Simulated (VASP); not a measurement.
# TiSi (Cmmm) in VASP: a series of runs, part 2 of 3

VASP 6.6.1.

## Step 6: Equation of state, PBEsol, 14.92 Å³/atom (volume scaled by 1.02)

INCAR

```
SYSTEM = TiSi
  ALGO = Normal
  EDIFF = 1E-7
  ENCUT = 520
  GGA = PS
  ISIF = 2
  ISMEAR = -1
  LASPH = .True.
  LCHARG = .False.
  LREAL = .False.
  LWAVE = .False.
  NBANDS = 15
  NELM = 60
  PREC = Accurate
  SIGMA = 0.05
```

KPOINTS

```
k-points
0
Gamma
  10 10 7
  0 0 0
```

POSCAR

```
TiSi
1.0
    1.8282060194     -2.1316484087      0.0000000000
    1.8282060194      2.1316484087      0.0000000000
    0.0000000000      0.0000000000      3.8291263501
Ti Si
1 1
Direct
    0.5000000000      0.5000000000      0.0000000000
    0.0000000000      0.0000000000      0.5000000000
```

Potentials or basis: VASP PAW PBE potentials, release 64 (Ti_sv, Si).

Launch:

```bash
$ cat potpaw_PBE.64/Ti_sv/POTCAR potpaw_PBE.64/Si/POTCAR > POTCAR
$ mpirun -np 1 vasp_std > vasp.out
```

Wall time 50 s (1 thread of Intel Xeon Platinum 8175M at 2.50GHz (Skylake/Cascade Lake), shared host); peak memory 0.18 GiB.

The run converged. Its results:

| Property | Result |
| --- | --- |
| Free energy | -15.3017 eV |
| Pressure | -6.7 GPa |
| Band gap on the k mesh | none (metal or under the smearing width) |

Caveat: the PAW data sets were made with another functional, which shifts forces and pressure a little.

## Step 7: Equation of state, PBEsol, 15.22 Å³/atom (volume scaled by 1.04)

INCAR is that of step 6.

KPOINTS is that of step 6.

POSCAR

```
TiSi
1.0
    1.8400778197     -2.1454906694      0.0000000000
    1.8400778197      2.1454906694      0.0000000000
    0.0000000000      0.0000000000      3.8539915036
Ti Si
1 1
Direct
    0.5000000000      0.5000000000      0.0000000000
    0.0000000000      0.0000000000      0.5000000000
```

Launch:

```bash
$ cat potpaw_PBE.64/Ti_sv/POTCAR potpaw_PBE.64/Si/POTCAR > POTCAR
$ mpirun -np 1 vasp_std > vasp.out
```

Wall time 52 s (1 thread of Intel Xeon Platinum 8175M at 2.50GHz (Skylake/Cascade Lake), shared host); peak memory 0.18 GiB.

Results (log left out):

```yaml
Free_energy: -15.2731 eV
Pressure: -9.0 GPa
Band_gap_on_the_k_mesh: none (metal or under the smearing width)
```

Caveat: the PAW data sets were made with another functional, which shifts forces and pressure a little.

## Step 8: Equation of state, PBEsol, 15.51 Å³/atom (volume scaled by 1.06)

INCAR is that of step 7.

KPOINTS is that of step 7.

POSCAR

```
TiSi
1.0
    1.8517983766     -2.1591565835      0.0000000000
    1.8517983766      2.1591565835      0.0000000000
    0.0000000000      0.0000000000      3.8785398820
Ti Si
1 1
Direct
    0.5000000000      0.5000000000      0.0000000000
    0.0000000000      0.0000000000      0.5000000000
```

Launch:

```bash
$ cat potpaw_PBE.64/Ti_sv/POTCAR potpaw_PBE.64/Si/POTCAR > POTCAR
$ mpirun -np 1 vasp_std > vasp.out
```

Wall time 56 s (1 thread of Intel Xeon Platinum 8175M at 2.50GHz (Skylake/Cascade Lake), shared host); peak memory 0.18 GiB.

The run converged. Its results:

- Free energy: -15.2369 eV
- Pressure: -11.0 GPa
- Band gap on the k mesh: none (metal or under the smearing width)

Caveat: the PAW data sets were made with another functional, which shifts forces and pressure a little.

## Step 9: Single point, PBEsol (atoms moved at random, drawn with an rms of 0.05 Å)

INCAR is that of step 8.

KPOINTS is that of step 8.

POSCAR

```
TiSi
1.0
    1.8161780000     -2.1176240000      0.0000000000
    1.8161780000      2.1176240000      0.0000000000
    0.0000000000      0.0000000000      3.8039340000
Ti Si
1 1
Direct
    0.4995610000      0.5087900000     -0.0065090000
    0.0071510000      0.0041520000      0.4894810000
```

Potentials or basis: VASP PAW PBE potentials, release 64 (Ti_sv, Si).

Launch:

```bash
$ cat potpaw_PBE.64/Ti_sv/POTCAR potpaw_PBE.64/Si/POTCAR > POTCAR
$ mpirun -np 1 vasp_std > vasp.out
```

OUTCAR:

```text
SYSTEM = TiSi
   EDIFF = 1E-7
   ENCUT = 520
   GGA = PS
   ISIF = 2
   ISMEAR = -1
   LASPH = .True.
   LREAL = .False.
   NELM = 60
   PREC = Accurate

 ion  position               nearest neighbor table
   1  0.500  0.509  0.993-   2 2.62   2 2.62   2 2.64   2 2.64   2 2.82   2 2.84   2 2.86   2 2.88

   2  0.007  0.004  0.489-   1 2.62   1 2.62   1 2.64   1 2.64   1 2.82   1 2.84   1 2.86   1 2.88

  LATTYP: Found a base centered orthorhombic cell.
 ALAT       =     3.6323560000
 B/A-ratio  =     1.1659782246
 C/A-ratio  =     1.0472360088

  Lattice vectors:

 A1 = (   1.8161780000,  -2.1176240000,   0.0000000000)
 A2 = (   1.8161780000,   2.1176240000,   0.0000000000)
 A3 = (   0.0000000000,   0.0000000000,   3.8039340000)

Analysis of symmetry for initial positions (statically):
=====================================================================
 Subroutine PRICEL returns:
 Original cell was already a primitive cell.

 Routine SETGRP: Setting up the symmetry group for a
 base centered orthorhombic supercell.

 Subroutine GETGRP returns: Found  1 space group operations
 (whereof  1 operations were pure point group operations)
 out of a pool of  8 trial point group operations.

The static configuration has the point symmetry C_1 .

Analysis of symmetry for dynamics (positions and initial velocities):
=====================================================================
 Subroutine PRICEL returns:
 Original cell was already a primitive cell.

 Routine SETGRP: Setting up the symmetry group for a
 base centered orthorhombic supercell.

 Subroutine GETGRP returns: Found  1 space group operations
 (whereof  1 operations were pure point group operations)
 out of a pool of  8 trial point group operations.

The dynamic configuration has the point symmetry C_1 .

 Subroutine INISYM returns: Found  1 space group operations
 (whereof  1 operations are pure point group operations),
 and found     1 'primitive' translations

----------------------------------------------------------------------------------------

[... 118 lines left out ...]
   LHFCALC =     F    Hartree Fock is set to
   AEXX    =    0.0000 exact exchange contribution
   IVDW    =     0    specifies the selected vdW correction
   LEPSILON=     F    determine dielectric tensor
   LRPA    =     F    only Hartree local field effects (RPA)
 non-spin polarized calculation
  energy-cutoff  :      520.00
  volume of cell :       29.26
 maximum number of plane-waves:       814
 NGX is ok and might be reduce to    24
   NGX = 11   NGY = 11   NGZ = 15

 number of electron      15.9999998 magnetization

 Free energy of the ion-electron system (eV)
  ---------------------------------------------------
  ext. energy  EPLUGINS =         0.00000000
  ---------------------------------------------------
  free energy    TOTEN  =       -15.32027717 eV

  energy without entropy =      -15.31142211  energy(sigma->0) =      -15.31584964

 E-fermi :   9.9781     XC(G=0): -11.8353

 val. band max:        9.9779592786   @ k =  -0.4000   0.2000   0.0000
 cond. band min:       9.9891401628   @ k =  -0.4000   0.2000   0.1429
 fundamental gap:      0.0111808842
 Fermi energy:         9.9781045713

 k-point     1 :       0.0000    0.0000    0.0000
  band No.  band energies     occupation
      1     -46.4589      2.00000
      2     -22.9689      2.00000
      3     -22.5540      2.00000
      4     -22.4420      2.00000
      5      -1.6797      2.00000
      6       7.5994      2.00000
      7       8.3744      2.00000
      8       8.8936      2.00000
      9      11.6738      0.00000
     10      12.3372      0.00000
     11      12.9042      0.00000
     12      15.2088      0.00000
     13      15.9874      0.00000
     14      16.3691      0.00000
[... 401 lines left out ...]
      2     -22.9166      2.00000
      3     -22.8584      2.00000
      4     -22.5171      2.00000
      5       0.0768      2.00000
      6       7.2321      2.00000
      7       7.7478      2.00000
      8       9.0411      2.00000
      9      11.2061      0.00000
     10      11.6485      0.00000
     11      12.6416      0.00000
     12      13.8040      0.00000
     13      16.1727      0.00000
     14      17.0807      0.00000
     15      20.0730      0.00000

 [... further k-points ...]
[... 5 lines left out ...]
  --------------------------------------------------------------------------------------
  -------------------------------------------------------------------------------------
  Total       -0.8504865     -0.7941817     -0.6716668      0.0002202      0.0051398     -0.0023175
  in kB      -46.5701624    -43.4870770    -36.7785206      0.0120576      0.2814381     -0.1269016
  external PRESSURE =     -42.2785867 kB  Pullay stress =       0.0000000 kB

 VOLUME and BASIS-vectors are now :
 -----------------------------------------------------------------------------
  energy-cutoff  :      520.00
  volume of cell :       29.26
      direct lattice vectors                 reciprocal lattice vectors
     1.816178000 -2.117624000  0.000000000     0.275303412 -0.236113682  0.000000000
     1.816178000  2.117624000  0.000000000     0.275303412  0.236113682  0.000000000
     0.000000000  0.000000000  3.803934000     0.000000000  0.000000000  0.262885739

 POSITION                                       TOTAL-FORCE (eV/Angst)
 -----------------------------------------------------------------------------------
      1.83134      0.01954      3.77917         0.032362     -0.024970     -0.123913
      0.02053     -0.00635      1.86195        -0.032362      0.024970      0.123913
 -----------------------------------------------------------------------------------
    total drift:                               -0.000017     -0.000025      0.000171

  FREE ENERGIE OF THE ION-ELECTRON SYSTEM (eV)
  ---------------------------------------------------
  free  energy   TOTEN  =       -15.3202771738 eV

  energy  without entropy=      -15.3114221092  energy(sigma->0) =      -15.31584964
```

OSZICAR:

```text
N       E                     dE             d eps       ncg     rms          rms(c)
DAV:   1     0.117531069939E+03    0.11753E+03   -0.80540E+03 10574   0.119E+03
DAV:   2    -0.684816078587E+01   -0.12438E+03   -0.11907E+03 11155   0.317E+02
DAV:   3    -0.165078177898E+02   -0.96597E+01   -0.94192E+01 18642   0.746E+01
DAV:   4    -0.169673499612E+02   -0.45953E+00   -0.45906E+00 11544   0.135E+01
DAV:   5    -0.169821683729E+02   -0.14818E-01   -0.14817E-01 14843   0.225E+00    0.117E+01
DAV:   6    -0.155320634194E+02    0.14501E+01   -0.48143E+00 12609   0.309E+01    0.391E+00
DAV:   7    -0.153427966976E+02    0.18927E+00   -0.55487E-01 12038   0.101E+01    0.283E+00
DAV:   8    -0.153248797514E+02    0.17917E-01   -0.14559E-01 12933   0.423E+00    0.817E-01
DAV:   9    -0.153202266812E+02    0.46531E-02   -0.26392E-02 11785   0.238E+00    0.355E-01
DAV:  10    -0.153203025817E+02   -0.75900E-04   -0.25756E-03 13508   0.604E-01    0.611E-02
DAV:  11    -0.153202843536E+02    0.18228E-04   -0.28220E-04 12588   0.134E-01    0.568E-02
DAV:  12    -0.153202787787E+02    0.55750E-05   -0.15011E-05 13038   0.452E-02    0.259E-02
DAV:  13    -0.153202770994E+02    0.16793E-05   -0.40487E-06 12030   0.208E-02    0.250E-03
DAV:  14    -0.153202771738E+02   -0.74400E-07   -0.12780E-07 10198   0.324E-03
   1 F= -.15320277E+02 E0= -.15315850E+02  d E =-.885506E-02
```

stdout:

```text
POSCAR found type information on POSCAR TiSi
 POSCAR found :  2 types and       2 ions
 scaLAPACK will be used
 -----------------------------------------------------------------------------
|                                                                             |
|                                                                             |
|     You enforced a specific xc type in the INCAR file but a different       |
|     I HOPE YOU KNOW WHAT YOU ARE DOING!                                     |
|                                                                             |
 -----------------------------------------------------------------------------

 LDA part: xc-table for (Slater+PW92), standard interpolation
 POSCAR, INCAR and KPOINTS ok, starting setup
 FFT: planning ... GRIDC
 FFT: planning ... GRID_SOFT
 FFT: planning ... GRID
 WAVECAR not read
 entering main loop
```

Wall time 2.5 min (1 thread of Intel Xeon Platinum 8175M at 2.50GHz (Skylake/Cascade Lake), shared host); peak memory 0.27 GiB.

Results:

```
Free energy            : -15.3203 eV
Pressure               : -4.2 GPa
Largest force          : 0.130 eV/Å
Band gap on the k mesh : none (metal or under the smearing width)
```

Forces on the atoms (eV/Å):
```
Ti   0.032 -0.025 -0.124
Si  -0.032  0.025  0.124
```

Caveat: the PAW data sets were made with another functional, which shifts forces and pressure a little.

## Step 10: Equation of state, PBEsol

No new run: the results of the series are fitted here.

Results:

* Equilibrium volume: 14.19 Å³/atom
* Bulk modulus at fixed shape and positions: 146 GPa
* Pressure derivative of the bulk modulus: 3.9

Energy against volume, from the lowest point:
```
volume (Å³/atom)  energy (meV/atom)
          13.752               5.79
          14.045               0.01
          14.337               0.00
          14.630               5.23
          14.922              15.22
          15.215              29.49
          15.508              47.62
```

Caveat: the cell was scaled at fixed shape and fractional positions, which overstates the stiffness of a crystal with free parameters, most of all of layers and chains; the PAW data sets were made with another functional, which shifts forces and pressure a little.

## Step 11: Single point, PBE

INCAR

```
ALGO = Normal ; EDIFF = 1E-7
ENCUT = 520 ; GGA = PE
ISIF = 2 ; ISMEAR = -1
LASPH = T ; LCHARG = F
LREAL = F ; LWAVE = F
NBANDS = 15 ; NELM = 80
PREC = Accurate ; SIGMA = 0.05
```

KPOINTS

```
k-points
0
Gamma
  10 10 7
```

POSCAR

```
TiSi
1.0
    1.8161780000     -2.1176240000      0.0000000000
    1.8161780000      2.1176240000      0.0000000000
    0.0000000000      0.0000000000      3.8039340000
Ti Si
1 1
Direct
    0.5000000000      0.5000000000      0.0000000000
    0.0000000000      0.0000000000      0.5000000000
```

Launch:

```bash
$ cat potpaw_PBE.64/Ti_sv/POTCAR potpaw_PBE.64/Si/POTCAR > POTCAR
$ mpirun -np 1 vasp_std > vasp.out
```

Run time: 17 s. Hardware: 1 thread of Intel Xeon 6975P-C (Granite Rapids), shared host; peak memory 0.17 GiB.

The run converged. Its results:

| Property | Result |
| --- | --- |
| Free energy | -14.3272 eV |
| Pressure | 0.0 GPa |
| Band gap on the k mesh | none (metal or under the smearing width) |

Stress tensor (GPa, compression positive):
```
-0.37  0.00  0.00
 0.00 -0.18  0.00
 0.00  0.00  0.50
```

Levels at points of the mesh, in eV from the Fermi level:
```tsv
k point	band 4	band 5	band 6	band 7	band 8	band 9	band 10	band 11	band 12	band 13
(0.00, 0.00, 0.00)	-32.57	-11.68	-2.36	-1.64	-1.10	1.69	2.36	2.94	5.21	6.01
(0.50, 0.00, 0.00)	-32.59	-7.60	-6.28	-2.81	-0.80	1.70	2.36	4.25	4.82	5.29
(0.50, 0.50, 0.00)	-32.96	-5.77	-3.72	-1.49	-1.22	-0.81	-0.28	2.88	3.17	4.16
```

(Continued in part 3 of 3.)
